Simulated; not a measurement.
input.yaml for YSn₃

```yaml
crystal:
  lattice:
    - [-2.21782289, 2.21782289, 5.32584601]
    - [2.21782289, -2.21782289, 5.32584601]
    - [2.21782289, 2.21782289, -5.32584601]
  atoms:
    - { symbol: "Y", position: [0.0, 0.0, 0.0] }
    - { symbol: Sn, position: [0.5, 0.5, 0.0] }
    - { symbol: Sn, position: [0.25, 0.75, 0.5] }
    - { symbol: Sn, position: [0.75, 0.25, 0.5] }
basis:
  ecutwfc: 500
kpoints:
  mp_grid: { kspacing: 0.91 }
hamiltonian:
  xc: r2scan
  hubbard:
    sites: [{ species: "Y", l: d, u_eff: 3.3 }]
    projectors: ortho-atomic
scf:
  occupations: { method: gaussian, width: 0.1 }
  max_iter: 80
  convergence: { dr2_threshold: "1e-8 eV" }
output:
  forces: true
  stress: true
  eigenvalues: true
```

Command:

```bash
dft run input.yaml --threads 1 --pin off --max-ram 1331MiB --backend cpu --events-out ev --progress --plain --runs-dir out
```

From the log (HF is the Harris–Foulkes energy, dr2 the density residual in eV):

```text
Warning: output.stress: scf.convergence.dr2_threshold = 1e-8 eV is looser than the 4e-10 eV advised for a printed stress (1e-10 eV for each atom of the cell: 4). What an SCF threshold leaves in a stress goes as its square root, and in the free energy as the threshold itself …
Pseudopotential: Y, paw, valence charge 11, recommended cutoff 500 eV (meta_gga)
Pseudopotential: Sn, paw, valence charge 14, recommended cutoff 500 eV (meta_gga)
Crystal: 4 atoms, lattice volume = 104.786 Å³
Basis set: ecut = 500 eV, 2663 PW (Γ), exchange–correlation on 192×192×192 points (64 copies of the dense FFT grid, shifted against one another)
Bands: 32, of which v1, the nominal top of the filled ones, is band 27 counted from 1 (26 counted from 0)
Symmetry: 16 space group operations
Space group: I4/mmm (ITA 139), of the structure as read, at distance tolerance 4.7e-5 Å
k-points: 6 of 27
PAW frozen core: Y, regenerated for the run's functional (the file was generated under x = pbe(κ = 0.804, μ = 0.2195), c = pbe(β = 0.0667))
PAW frozen core: Sn, regenerated for the run's functional (the file was generated under x = pbe(κ = 0.804, μ = 0.2195), c = pbe(β = 0.0667))
Initial density: superposition of atomic densities
SCF iter   1: HF=-21974.442246 eV  Δρ=2.24e-2  dr2=9.07e-1  dr2_τ=1.35e-2
SCF iter   2: HF=-21974.517636 eV  Δρ=1.22e-2  dr2=1.47e-1  dr2_τ=3.47e-3
SCF iter   3: HF=-21974.584103 eV  Δρ=4.02e-3  dr2=1.48e-2  dr2_τ=8.92e-4
SCF iter   4: HF=-21974.592891 eV  Δρ=5.32e-4  dr2=3.94e-4  dr2_τ=2.88e-5
   ...
SCF iter   7: HF=-21974.593252 eV  Δρ=1.48e-5  dr2=3.15e-7  dr2_τ=6.46e-9
SCF iter   8: HF=-21974.593252 eV  Δρ=3.29e-6  dr2=1.58e-8  dr2_τ=4.78e-10
SCF iter   9: F=-21974.593252 eV  HF=-21974.593252 eV  Δρ=8.09e-7  dr2=1.03e-9  dr2_τ=4.28e-11
SCF 1 converged in 9 iterations: F = -21974.593252 eV  dr2 = 1.03e-9
SCF converged after 9 iterations
Free energy (F): -21974.593252 eV
E sigma→0 (E₀):  -21974.587512 eV
Entropy (-TS):   -0.011480 eV (-2.870 meV/atom)
Fermi energy:    11.892545 eV
--- Forces (eV/Å), atoms counted from 1 ---
  atom   1  Y      0.00000000     0.00000000     0.00000000
  atom   2  Sn     0.00000000     0.00000000    -0.00000000
  atom   3  Sn    -0.00000000     0.00000000     0.00000000
  atom   4  Sn     0.00000000     0.00000000    -0.00000000
--- Stress (GPa, compression-positive) ---
        6.212318       0.000000       0.000000
        0.000000       6.212318      -0.000000
        0.000000       0.000000      -3.012208
  P = ⅓ Tr σ = 3.1375 GPa (31.375 kbar)
```

These settings were drawn at random to show what each does; none of the numbers is a converged property of the crystal. Under a U the state reached may not be the lowest.

Wall times with 4 atoms in the input: PBE single point, 11 s; r2SCAN+U single point, 14 s. They ran on one thread (processor not recorded). Each time covers all that its run computed. The program was a development build.
